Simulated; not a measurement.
ZnH₂SO₅: do the settings matter for the field gradients?

Cell: a computed structure from the Materials Project (it need not be an observed phase), taken as it stands.

Space group C2/c (No. 15); a = 6.9024, b = 7.7771, c = 7.6221 Å, β = 115.34°.

| site | Wyckoff | site symmetry | x | y | z |
| --- | --- | --- | --- | --- | --- |
| Zn | 4d | -1 | 0.2500 | 0.2500 | 0.5000 |
| H | 8f | 1 | 0.4123 | 0.0417 | 0.7960 |
| S | 4e | 2 | 0.5000 | 0.5944 | 0.7500 |
| O9 | 8f | 1 | 0.4780 | 0.7044 | 0.8991 |
| O13 | 8f | 1 | 0.8048 | 0.9828 | 0.6584 |
| O17 | 4e | 2 | 0.5000 | 0.1158 | 0.7500 |

One atom of each set is listed; the run and its k-mesh use a cell of 18 atoms with edges of 5.20, 5.20, 7.62 Å.

Reference run. Computed with an electronic-structure code: DFT, PBE, plane waves and PAW, scalar-relativistic, 420 eV cutoff, Γ-centred 5×5×4 k-points, Fermi–Dirac smearing 0.02 eV.

**Question.** The input is changed as follows: `kpoints.mp_grid.grid`: [5, 5, 4] → [1, 1, 1]; `scf.max_iter`: not typed → 80. What happens to V_zz (10²¹ V/m²) and η?

**Answer.** 

```tsv
site	V_zz reference	η reference	V_zz changed	η changed
Zn	2.49	0.69	-3.35	0.73
H	2.92	0.06	2.91	0.06
S	-0.92	0.83	3.60	0.40
O9	14.42	0.18	14.23	0.25
O13	14.15	0.30	13.11	0.33
O17	9.55	0.85	9.35	0.92
```

The largest change of V_zz along a kept axis is on O13, from 14.15 to 13.11. The whole tensor moves most on S, by 3.02 along its most changed direction. In per cent, |V_zz| changes by 0 on H, -7 to -1 on O (all sites that start above 0.5, bar those whose gradient vanishes or changes sign or whose main axis turns by over 40°). On Zn, S the largest principal value lies along another axis in the second run, so the two V_zz can't be compared directly. At these positions the changed run has forces up to 0.9 eV/Å, so its atoms aren't at their own equilibrium. SCF iterations: 8 and 9. The changed input holds the Γ point alone as its k-mesh, so its numbers aren't properties of the crystal.

On the reference run: The largest force is 0.3 eV/Å, so the atoms aren't at the calculated equilibrium and relaxing them would move these values. The lattice is static: at room temperature water may turn and average the couplings of its hydrogen.

Cost: of two timed runs behind this (inputs of 18 atoms), the shorter took 4.4 s of wall time and the longer 39 s, on one thread of Arm Neoverse V1. Launch command: `dft run input.yaml --threads 1 --pin off --max-ram 2560MiB --backend cpu --events-out ev --progress --plain --runs-dir out`. The hosts were shared, and the program was a development build.
